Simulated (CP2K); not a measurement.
Runs of CP2K 2026.2 on FeGe2. The structure is tetragonal, space group I4/mcm (No. 140). Conventional cell: a = 5.919 Å, b = 5.919 Å, c = 4.903 Å, α = 90.00°, β = 90.00°, γ = 90.00°. Around Ge (site symmetry m2m) lie 4 Fe at 2.55 Å and 3 Ge at 2.59 to 2.92 Å. Around Fe (site symmetry 422) lie 2 Fe at 2.45 Å and 8 Ge at 2.55 Å. The cell is a database's computed one.

```tsv
level	potentials or basis	smearing	NGRIDS	points a segment of the path (NPOINTS)	bands added on the path	CUTOFF of the grids	pressure (GPa)	moment (μB)	largest force (eV/Å)
r2SCAN	POTENTIAL_UZH Ge GTH-SCAN-q4, Fe GTH-SCAN-q16; TZVP-MOLOPT-SCAN-GTH basis	fermi-dirac 0.1 eV	5	10	6	700 Ry	-0.7	3.90	(a)
LDA	GTH_POTENTIALS Ge GTH-PADE-q4, Fe GTH-PADE-q16; TZVP-MOLOPT-PBE-GTH basis	fermi-dirac 0.05 eV	4	6	6	500 Ry	(b)	2.65	0.10
TASK	POTENTIAL_UZH Ge GTH-SCAN-q4, Fe GTH-SCAN-q16; TZVP-MOLOPT-SCAN-GTH basis	fermi-dirac 0.05 eV	4	10	4	700 Ry	4.6	4.35	0.34
PBEsol	POTENTIAL_UZH Ge GTH-PBE-q4, Fe GTH-PBE-q16; TZVP-MOLOPT-PBE-GTH basis	fermi-dirac 0.01 eV	5	10	2	500 Ry	-0.3	2.60	0.13
```

Alike in all rows: task band structure; spin collinear, ferromagnetic start; cell as given; k mesh 7 × 7 × 7.

Q: Estimate the missing entries.

A: (a) 0.20; (b) -8.6.

Caveats: the basis of atomic orbitals isn't converged, which shifts pressures, moduli and gaps; the potentials were made for another functional, which shifts forces and pressure (some runs).

Wall times with 6 atoms in the input: LDA band structure, 99 s; PBEsol band structure, 2.8 min; TASK band structure, 4.4 min; r2SCAN band structure, 6.1 min. They ran on 3 MPI ranks of Intel Xeon 6975P-C (Granite Rapids). Launch command: `OMP_NUM_THREADS=1 mpirun -n 3 cp2k.psmp -i fege2_bands.inp -o fege2_bands.out`. This isn't a like-for-like benchmark. The hosts were shared with other jobs, which can slow a run.
